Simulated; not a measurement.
Input and command of a calculation (plane waves; scalar-relativistic PAW potentials unless the input names others):

```yaml
crystal:
  lattice:
    - [3.9352899354, 0.0, 0.0]
    - [-1.9676449677, 3.4080610553, 0.0]
    - [0.0, 0.0, 6.1263577909]
  atoms:
    - { symbol: La, position: [0.6666666667, 0.3333333333, 0.753862556] }
    - { symbol: La, position: [0.3333333333, 0.6666666667, 0.246137444] }
    - { symbol: O, position: [0.6666666667, 0.3333333333, 0.3538862093] }
    - { symbol: O, position: [0.3333333333, 0.6666666667, 0.6461137907] }
    - { symbol: O, position: [0.0, 0.0, 0.0] }
basis:
  ecutwfc: 500
kpoints:
  mp_grid: { grid: [6, 6, 4] }
hamiltonian:
  xc: r2scan
scf:
  occupations: { method: gaussian, width: 0.02 }
  conv_thr: 400
  max_iter: 75
output:
  forces: true
  eigenvalues: true
  stress: true
```

```bash
dft run input.yaml --threads 8 --pin off --max-ram 20480MiB --backend cpu --events-out ev --progress --plain --runs-dir out
```

Task: What will the program do with this input?

Result: The program refuses it, because of a keyword of another program (scf.conv_thr: not typed → 400). Without that key it is accepted.

Abridged log:
```
Error: YAML parse error: error: line 20 column 3: unknown field `conv_thr`, expected one of max_iter, algorithm, n_extra_bands, self_checks, convergence, lower_state_search, omitted_lower_state_checks, lower_solution_reach, mixing, occupations, eigensolver, initial_density, exx
  --> <input>:20:3
   |
18 | scf:
19 |   occupations: { method: gaussian, width: 0.02 }
20 |   conv_thr: 400
   |   ^ unknown field `conv_thr`, expected one of max_iter, algorithm, n_extra_bands, self_checks, convergence, lower_state_search, omitted_lower_state_checks, lower_solution_reach, mixing, occupations, eigensolver, initial_density, exx
21 |   max_iter: 75
22 | output:
   |
```